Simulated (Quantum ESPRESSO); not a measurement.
An input for Quantum ESPRESSO 7.5 (LiHfSe2):

Contents of run.py:

```python
import numpy as np
from ase.calculators.espresso import Espresso, EspressoProfile
from ase.io import read

atoms = read('LiHfSe2.cif')

input_data = {
    'control': {'calculation': 'scf', 'prefix': 'pwscf', 'outdir': './tmp', 'tprnfor': True, 'tstress': True, 'disk_io': 'nowf', 'tforces': True},
    'system': {'ecutwfc': 36.0, 'ecutrho': 216.0, 'nbnd': 21, 'input_dft': 'pbesol', 'occupations': 'smearing', 'smearing': 'mv', 'degauss': 0.00999582, 'vdw_corr': 'grimme-d3', 'dftd3_version': 4},
    'electrons': {'conv_thr': 8e-10, 'electron_maxstep': 100, 'mixing_beta': 0.5},
}
pseudopotentials = {'Hf': 'Hf.GGA_PBE-JTH.UPF', 'Li': 'Li.GGA_PBE-JTH.UPF', 'Se': 'Se.GGA_PBE-JTH.UPF'}
profile = EspressoProfile(command='pw.x', pseudo_dir='pseudo')
dft = Espresso(profile=profile, input_data=input_data, pseudopotentials=pseudopotentials, kpts=(8, 8, 4), koffset=(0, 0, 0))
atoms.calc = dft

print(f'energy {atoms.get_potential_energy():.8f} eV')
print('forces (eV/A)')
print(np.round(atoms.get_forces(), 6))
print('stress (eV/A^3, Voigt)')
print(np.round(atoms.get_stress(), 8))
print(f'Fermi level {dft.get_fermi_level():.4f} eV')
```

File LiHfSe2.cif:

```cif
data_LiHfSe2
_cell_length_a 3.70597752
_cell_length_b 3.70597752
_cell_length_c 6.59956397
_cell_angle_alpha 90.00000000
_cell_angle_beta 90.00000000
_cell_angle_gamma 119.99999999
_space_group_name_H-M_alt 'P1'
_space_group_name_Hall 'P 1'
_space_group_IT_number 1
loop_
_space_group_symop_operation_xyz
'x,y,z'
loop_
_atom_site_label
_atom_site_type_symbol
_atom_site_symmetry_multiplicity
_atom_site_Wyckoff_symbol
_atom_site_fract_x
_atom_site_fract_y
_atom_site_fract_z
_atom_site_occupancy
Li1 Li 1 a 0.9894876900 0.9943135000 0.5087120300 1
Hf1 Hf 1 a 0.0114997900 0.0209527100 0.9963524600 1
Se1 Se 1 a 0.3093689700 0.6225165600 0.2547945200 1
Se2 Se 1 a 0.6896435400 0.3622172300 0.7401409800 1
```

Potentials or basis: JTH 2.0 PBE.

Command:

```console
$ OMP_NUM_THREADS=1 python run.py
```

Task: Does this run start?

Result: The run stopped without a result. It printed:

Output:

```text
Traceback (most recent call last):
  File "<dir>", line 17, in <module>
  File "ase/atoms.py", line 1971, in get_potential_energy
  File "ase/abc.py", line 25, in get_potential_energy
  File "ase/calculator.py", line 517, in get_property
  File "ase/genericfileio.py", line 336, in calculate
  File "ase/espresso.py", line 86, in execute
  File "ase/genericfileio.py", line 104, in run
  File "python3.12/subprocess.py", line 413, in check_call
subprocess.CalledProcessError: Command '['pw.x', '-in', 'espresso.pwi']' returned non-zero exit status 1.
```

espresso.pwo:

```text
This program is part of the open-source Quantum ESPRESSO suite
     for quantum simulation of materials; please cite
         "P. Giannozzi et al., J. Phys.:Condens. Matter 21 395502 (2009);
         "P. Giannozzi et al., J. Phys.:Condens. Matter 29 465901 (2017);
         "P. Giannozzi et al., J. Chem. Phys. 152 154105 (2020);
     in publications or presentations arising from this work. More details at

 %%%%%%%%%%%%%%%%%%%%%%%%%%%%%%%%%%%%%%%%%%%%%%%%%%%%%%%%%%%%%%%%%%%%%%%%%%%%%%
     Error in routine  read_namelists (1):
      bad line in namelist &control: "   tforces          = .true." (error could be in the previous line)
 %%%%%%%%%%%%%%%%%%%%%%%%%%%%%%%%%%%%%%%%%%%%%%%%%%%%%%%%%%%%%%%%%%%%%%%%%%%%%%

     stopping ...
```

Time and hardware: the PBEsol+D3(BJ) single point behind this (4 atoms in its input) lasted 0.45 s of wall time on one thread of Intel Xeon Platinum 8488C (Sapphire Rapids). The host was shared with other jobs, which can slow a run.
